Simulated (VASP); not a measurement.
# MgTe (Fm-3m) in VASP: single point with PBE

Aim: the single point of MgTe with PBE.

Program: VASP 6.6.1. These are calculated values, not measurements. Logs are shortened: lines on timing, memory, paths and dates and some standing lists are left out, and cuts for length are marked.

## 1. The structure

Symmetry: Fm-3m, No. 225, cubic system. The conventional cell has a = 5.945 Å, b = 5.945 Å, c = 5.945 Å, α = 90.00°, β = 90.00°, γ = 90.00°. Te (site symmetry m-3m) is surrounded by 6 Mg at 2.97 Å. Mg (site symmetry m-3m) is surrounded by 6 Te at 2.97 Å.

The cell comes from a database or a generator and needn't be the stable form of this composition.

## 2. Single point, PBE

Contents of INCAR:

```
SYSTEM = MgTe
PREC = Accurate
ENCUT = 520
EDIFF = 1E-6
ISMEAR = -1
SIGMA = 0.03
LREAL = .False.
LASPH = .True.
NELM = 100
ALGO = Fast
ISIF = 2
LWAVE = .False.
LCHARG = .True.
GGA = PE
LELF = .True.
LVHAR = .True.
NBANDS = 11
```

Contents of KPOINTS:

```
Automatic mesh
0
Gamma
  5 5 5
  0 0 0
```

Contents of POSCAR:

```
MgTe
1.0
    0.0000000000      2.9723952200      2.9723952200
    2.9723952200      0.0000000000      2.9723952200
    2.9723952200      2.9723952200      0.0000000000
Te Mg
1 1
Direct
    0.5000000000      0.5000000000      0.5000000000
    0.0000000000      0.0000000000      0.0000000000
```

Potentials or basis: VASP PAW PBE potentials, release 64 (Te, Mg).

Run with:

```sh
> cat potpaw_PBE.64/Te/POTCAR potpaw_PBE.64/Mg/POTCAR > POTCAR
> mpirun -np 1 vasp_std > vasp.out
```

OUTCAR:

```text
SYSTEM = MgTe
   PREC = Accurate
   ENCUT = 520
   EDIFF = 1E-6
   ISMEAR = -1
   LREAL = .False.
   LASPH = .True.
   NELM = 100
   ISIF = 2
   GGA = PE

 ion  position               nearest neighbor table
   1  0.500  0.500  0.500-   2 2.97   2 2.97   2 2.97   2 2.97   2 2.97   2 2.97
   2  0.000  0.000  0.000-   1 2.97   1 2.97   1 2.97   1 2.97   1 2.97   1 2.97

  LATTYP: Found a face centered cubic cell.
 ALAT       =     5.9447904400

  Lattice vectors:

 A1 = (   0.0000000000,   2.9723952200,   2.9723952200)
 A2 = (   2.9723952200,   0.0000000000,   2.9723952200)
 A3 = (   2.9723952200,   2.9723952200,   0.0000000000)

Analysis of symmetry for initial positions (statically):
=====================================================================
 Subroutine PRICEL returns:
 Original cell was already a primitive cell.

 Routine SETGRP: Setting up the symmetry group for a
 face centered cubic supercell.

 Subroutine GETGRP returns: Found 48 space group operations
 (whereof 48 operations were pure point group operations)
 out of a pool of 48 trial point group operations.

The static configuration has the point symmetry O_h .

Analysis of symmetry for dynamics (positions and initial velocities):
=====================================================================
 Subroutine PRICEL returns:
 Original cell was already a primitive cell.

 Routine SETGRP: Setting up the symmetry group for a
 face centered cubic supercell.

 Subroutine GETGRP returns: Found 48 space group operations
 (whereof 48 operations were pure point group operations)
 out of a pool of 48 trial point group operations.

The dynamic configuration has the point symmetry O_h .

 Subroutine INISYM returns: Found 48 space group operations
 (whereof 48 operations are pure point group operations),
 and found     1 'primitive' translations

----------------------------------------------------------------------------------------

                                     Primitive cell

  volume of cell :      52.5230

  direct lattice vectors                    reciprocal lattice vectors
     0.000000000  2.972395220  2.972395220    -0.168214508  0.168214508  0.168214508
     2.972395220  0.000000000  2.972395220     0.168214508 -0.168214508  0.168214508
     2.972395220  2.972395220  0.000000000     0.168214508  0.168214508 -0.168214508

  length of vectors
     4.203601633  4.203601633  4.203601633     0.291356075  0.291356075  0.291356075

  position of ions in fractional coordinates (direct lattice)
     0.500000000  0.500000000  0.500000000
     0.000000000  0.000000000  0.000000000

  ion indices of the primitive-cell ions
   primitive index   ion index
                 1           1
                 2           2

----------------------------------------------------------------------------------------

 KPOINTS: Automatic mesh

Automatic generation of k-mesh.
 Grid dimensions read from file:
 generate k-points for:    5    5    5

 Generating k-lattice:

  Cartesian coordinates                     Fractional coordinates (reciprocal lattice)
    -0.033642902  0.033642902  0.033642902     0.200000000  0.000000000  0.000000000
     0.033642902 -0.033642902  0.033642902     0.000000000  0.200000000  0.000000000
     0.033642902  0.033642902 -0.033642902     0.000000000  0.000000000  0.200000000

  Length of vectors
     0.058271215  0.058271215  0.058271215

  Shift w.r.t. Gamma in fractional coordinates (k-lattice)
     0.000000000  0.000000000  0.000000000

 Subroutine IBZKPT returns following result:
 ===========================================

 Found     10 irreducible k-points:

 Following reciprocal coordinates:
            Coordinates               Weight
  0.000000  0.000000  0.000000      1.000000
  0.200000  0.000000  0.000000      8.000000
  0.400000  0.000000  0.000000      8.000000
  0.200000  0.200000  0.000000      6.000000
  0.400000  0.200000  0.000000     24.000000
 -0.400000  0.200000  0.000000     24.000000
 -0.200000  0.200000  0.000000     12.000000
  0.400000  0.400000  0.000000      6.000000
 -0.400000  0.400000  0.000000     12.000000
 -0.400000  0.400000  0.200000     24.000000
   k-points           NKPTS =     10   k-points in BZ     NKDIM =     10   number of bands    NBANDS=     11
   number of dos      NEDOS =    301   number of ions     NIONS =      2
   total plane-waves  NPLWV =  32768
   dimension x,y,z NGX =    32 NGY =   32 NGZ =   32
   dimension x,y,z NGXF=    64 NGYF=   64 NGZF=   64
   ions per type =               1   1
   NGX,Y,Z   is equivalent  to a cutoff of  12.66, 12.66, 12.66 a.u.
   NGXF,Y,Z  is equivalent  to a cutoff of  25.31, 25.31, 25.31 a.u.
 SYSTEM =  MgTe
   PREC   = accura    normal or accurate (medium, high low for compatibility)
   ISTART =      0    job   : 0-new  1-cont  2-samecut
   ICHARG =      2    charge: 1-file 2-atom 10-const
   ISPIN  =      1    spin polarized calculation?
   LNONCOLLINEAR =      F non collinear calculations
   LSORBIT =      F    spin-orbit coupling
   LASPH  =      T    aspherical Exc in radial PAW
   ENCUT  =  520.0 eV  38.22 Ry    6.18 a.u.   7.82  7.82  7.82*2*pi/ulx,y,z
   NELM   =    100;   NELMIN=  2; NELMDL= -5     # of ELM steps
   EDIFF  = 0.1E-05   stopping-criterion for ELM
   LREAL  =      F    real-space projection
   EDIFFG = 0.1E-04   stopping-criterion for IOM
   NSW    =      0    number of steps for IOM
   IBRION =     -1    ionic relax: 0-MD 1-quasi-New 2-CG
   NFREE  =      0    steps in history (QN), initial steepest desc. (CG)
   ISIF   =      2    stress and relaxation
   ISYM   =      2    0-nonsym 1-usesym 2-fastsym
   POTIM  = 0.5000    time-step for ionic-motion
   TEBEG  =    0.0;   TEEND  =   0.0 temperature during run
   PSTRESS=    0.0 pullay stress
   NELECT =       8.0000    total number of electrons
   NUPDOWN=      -1.0000    fix difference up-down
   EMIN   =  10.00;   EMAX   =-10.00  energy-range for DOS
   EFERMI =   0.00;   METHOD = LEGACY
   ISMEAR =    -1;   SIGMA  =   0.03  broadening in eV -4-tet -1-fermi 0-gaus
   EFERMI_NEDOS =   21; number of points for ismear=-14 and -15
   IALGO  =     68    algorithm
   IMIX   =      4    mixing-type and parameters
     AMIX     =   0.40;   BMIX     =  1.00
     AMIX_MAG =   1.60;   BMIX_MAG =  1.00
  volume/ion in A,a.u.               =      26.26       177.22
  Fermi-wavevector in a.u.,A,eV,Ry     =   0.874289  1.652166 10.400035  0.764381
  Thomas-Fermi vector in A             =   1.993799
   LORBIT       =      0    0 simple, 1 ext, 2 COOP (PROOUT), +10 PAW based schemes
   GGA     = PE    functional components
   LHFCALC =     F    Hartree Fock is set to
   AEXX    =    0.0000 exact exchange contribution
   IVDW    =     0    specifies the selected vdW correction
   LEPSILON=     F    determine dielectric tensor
   LRPA    =     F    only Hartree local field effects (RPA)
 non-spin polarized calculation
 RMM-DIIS sequential band-by-band and
  energy-cutoff  :      520.00
  volume of cell :       52.52
 maximum number of plane-waves:      1422
   NGX = 15   NGY = 15   NGZ = 15

 number of electron       7.9999999 magnetization

 Free energy of the ion-electron system (eV)
  ---------------------------------------------------
  ext. energy  EPLUGINS =         0.00000000
  ---------------------------------------------------
  free energy    TOTEN  =        -6.24431538 eV

  energy without entropy =       -6.24431527  energy(sigma->0) =       -6.24431532

 E-fermi :   4.9680     XC(G=0):  -9.0830

 val. band max:        4.5815461209   @ k =   0.0000   0.0000   0.0000
 cond. band min:       5.3751224795   @ k =   0.4000   0.4000   0.0000
 fundamental gap:      0.7935763585
 Fermi energy:         4.9680426451

 k-point     1 :       0.0000    0.0000    0.0000
  band No.  band energies     occupation
      1      -6.8401      2.00000
      2       4.5815      1.99999
      3       4.5815      1.99999
      4       4.5815      1.99999
      5       6.7637      0.00000
      6      10.5728      0.00000
      7      10.5728      0.00000
      8      10.5728      0.00000
      9      12.7917      0.00000
     10      12.7919      0.00000
     11      13.2057      0.00000

 k-point     2 :       0.2000    0.0000    0.0000
  band No.  band energies     occupation
      1      -6.5198      2.00000
      2       2.2977      2.00000
      3       4.3780      2.00000
      4       4.3780      2.00000
      5       8.0021      0.00000
      6      10.3101      0.00000
      7      10.3101      0.00000
      8      10.7322      0.00000
      9      11.7929      0.00000
     10      11.7929      0.00000
     11      12.1186      0.00000

 k-point     3 :       0.4000    0.0000    0.0000
  band No.  band energies     occupation
      1      -5.8468      2.00000
      2       0.0744      2.00000
      3       4.1104      2.00000
      4       4.1104      2.00000
      5       7.8123      0.00000
      6       9.1619      0.00000
      7       9.1619      0.00000
      8      10.7776      0.00000
      9      13.9154      0.00000
     10      14.2974      0.00000
     11      14.2974      0.00000
[... 71 lines left out ...]
 k-point     9 :      -0.4000    0.4000    0.0000
  band No.  band energies     occupation
      1      -5.3475      2.00000
      2       0.7721      2.00000
      3       1.5260      2.00000
      4       2.9997      2.00000
      5       6.0087      0.00000
      6       9.0898      0.00000
      7      12.2287      0.00000
      8      13.4549      0.00000
      9      13.9483      0.00000
     10      15.5481      0.00000
     11      17.2978      0.00000

 k-point    10 :      -0.4000    0.4000    0.2000
  band No.  band energies     occupation
      1      -5.4376      2.00000
      2       0.7921      2.00000
      3       1.8255      2.00000
      4       2.5740      2.00000
      5       7.5499      0.00000
      6       9.7766      0.00000
      7      10.0887      0.00000
      8      12.6870      0.00000
      9      14.4724      0.00000
     10      14.5374      0.00000
     11      16.9820      0.00000

------------------------ aborting loop because EDIFF is reached ----------------------------------------

  FORCE on cell =-STRESS in cart. coord.  units (eV):
  Direction    XX          YY          ZZ          XY          YZ          ZX
  --------------------------------------------------------------------------------------
  -------------------------------------------------------------------------------------
  Total        0.2682680      0.2682680      0.2682680      0.0000000      0.0000000     -0.0000000
  in kB        8.1833263      8.1833263      8.1833263      0.0000000      0.0000000     -0.0000000
  external PRESSURE =       8.1833263 kB  Pullay stress =       0.0000000 kB

 VOLUME and BASIS-vectors are now :
 -----------------------------------------------------------------------------
  energy-cutoff  :      520.00
  volume of cell :       52.52
      direct lattice vectors                 reciprocal lattice vectors
     0.000000000  2.972395220  2.972395220    -0.168214508  0.168214508  0.168214508
     2.972395220  0.000000000  2.972395220     0.168214508 -0.168214508  0.168214508
     2.972395220  2.972395220  0.000000000     0.168214508  0.168214508 -0.168214508

 POSITION                                       TOTAL-FORCE (eV/Angst)
 -----------------------------------------------------------------------------------
      2.97240      2.97240      2.97240         0.000000      0.000000      0.000000
      0.00000      0.00000      0.00000        -0.000000     -0.000000     -0.000000
 -----------------------------------------------------------------------------------
    total drift:                               -0.000000     -0.000000      0.000000

  FREE ENERGIE OF THE ION-ELECTRON SYSTEM (eV)
  ---------------------------------------------------
  free  energy   TOTEN  =        -6.2443153766 eV

  energy  without entropy=       -6.2443152717  energy(sigma->0) =       -6.24431532
```

Wall time 8.2 s (1 thread of Intel Xeon Platinum 8488C (Sapphire Rapids), shared host); peak memory 0.17 GiB.

What came out:

| Quantity | Value |
| --- | --- |
| Free energy | -6.2443 eV |
| Pressure | 0.8 GPa |
| Band gap on the k mesh | 0.79 eV, indirect (least direct gap 2.18 eV) |

Levels at points of the mesh, in eV from the valence-band top:
| k point | band 1 | band 2 | band 3 | band 4 | band 5 | band 6 | band 7 | band 8 |
| --- | --- | --- | --- | --- | --- | --- | --- | --- |
| (0.00, 0.00, 0.00) | -11.42 | 0.00 | 0.00 | 0.00 | 2.18 | 5.99 | 5.99 | 5.99 |

Caveat: spin-orbit coupling is left out, which moves the levels of the heavy elements; an odd mesh through Γ misses points on the zone boundary, where band edges often lie.
